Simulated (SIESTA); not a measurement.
The system is LaSe.

```
La Se
1.0
     3.71358    0.00000    0.00000
     0.00000    3.71358    0.00000
     0.00000    0.00000    3.71358
La Se
1 1
Direct
  0.00000 0.00000 0.00000
  0.50000 0.50000 0.50000
```

The cell comes from a database or a generator and needn't be the stable form of this composition.

```yaml
Program: SIESTA 5.4.2
Task: single point
Functional: PBE
Potentials_or_basis: PseudoDojo 0.4 standard (PBE files)
Basis: DZP (energy shift 0.002 Ry; radii capped at 9.5 bohr)
Grid_cutoff: 800 Ry
Energy_shift: 0.002 Ry
k_mesh: 7 × 7 × 7
Occupations: fermi-dirac, width 0.05 eV
Spin: no spin polarisation
```

On this cell: pressure 4.1 GPa; largest force zero by symmetry; band gap on the k mesh none (metal or under the smearing width).

The same run follows on a disturbed copy (atoms moved at random, drawn with an rms of 0.05 Å):

```xyz
2
Lattice="3.7136 0.0000 0.0000 0.0000 3.7136 0.0000 0.0000 0.0000 3.7136" Properties=species:S:1:pos:R:3 pbc="T T T"
La   -0.0045   -0.0116    0.0152
Se    1.8642    1.8192    1.8784
```

**Question.** What changes?

**Answer.** The energy (extrapolated to zero smearing) moves by +0.7 meV/atom; pressure 4.1 GPa; largest force 0.107 eV/Å; band gap on the k mesh none (metal or under the smearing width).

Forces in eV/Å, atoms in the order of the input:
```
La   0.045 -0.094  0.024
Se  -0.044  0.095 -0.024
```

Caveats: semicore shells carry a single zeta, which can move pressures by several GPa and volumes by a few percent; the basis of atomic orbitals isn't converged, which shifts pressures, moduli and gaps.

Two timed runs behind this (PBE single point; inputs of 2 atoms) needed 60 s of wall time each, on one thread of Arm Neoverse V2. Launch command: `siesta < LaSe.fdf > LaSe.out 2>&1`. The hosts were shared, so the times are rough.
